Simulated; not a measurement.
# CdO (Monteponite) under changes of volume

One of the cells (12.970 Å³/atom); the others are scaled copies at fixed shape and fractional positions:

```
CELL_PARAMETERS angstrom
0.00000 2.34950 2.34950
2.34950 0.00000 2.34950
2.34950 2.34950 0.00000
ATOMIC_POSITIONS crystal
Cd 0.00000 0.00000 0.00000
O 0.50000 0.50000 0.50000
```

| Item | Value |
| --- | --- |
| Program | unnamed code |
| Functional | HSE03 |
| Potentials or basis | built-in PAW |
| Cutoff | 420 eV (not typed: the program's choice for these potentials) |
| k mesh | 5 × 5 × 5 |
| Occupations | fermi-dirac, width 0.05 eV |
| Spin | no spin polarisation |

```csv
volume (Å³/atom),energy over the lowest point (meV/atom),pressure (GPa),gap on the mesh (eV)
12.191,28.76,11.5,1.03
12.451,?,?,?
12.710,4.00,4.0,0.91
12.970,0.00,0.9,0.85
13.229,0.83,-1.9,0.79
13.488,5.93,-4.4,0.73
13.748,15.08,-6.6,0.67
```

Question: What does the run at 12.451 Å³/atom give?

Answer: Energy over the lowest point 13.13 meV/atom; pressure 7.6 GPa; gap on the mesh 0.97 eV.

Worked out: A Birch-Murnaghan fit of order 3 (a polynomial in V^(-2/3)) to the other rows has its minimum at 13.05 Å³/atom with B0 = V·E''(V) = 145 GPa and B' = 4.3. It gives 13.38 meV/atom at 12.451 Å³/atom, against the run's 13.13, and -dE/dV = 7.6 GPa, against 7.6. A straight line through the other rows of the gap, of slope -3 eV per unit of ln V, gives 0.97 eV, against the run's 0.97.

Energies are extrapolated to zero smearing.

Caveats: all runs use coarse meshes; odd divisions of the mesh miss points on the zone boundary, where band edges often lie, so the gap on the mesh can be too wide; the PAW data sets come from PBE, with cores solved anew for the run's functional, which leaves a small shift of forces and pressure; the thresholds are loose for stress.

A mesh can miss the band edges. Spin-orbit coupling on Cd is left out.

Run times: 7 timed runs behind this (HSE03 single point; inputs of 2 atoms) took 6.6 to 7.2 s of wall time each (median 6.8 s), on 2 threads of AMD EPYC 7B13 (Zen 3). Launch command: `dft run input.yaml --threads 2 --pin off --max-ram 5632MiB --backend cpu --events-out ev --progress --plain --runs-dir out`. The hosts were shared, so the times are rough. The program was a development build.
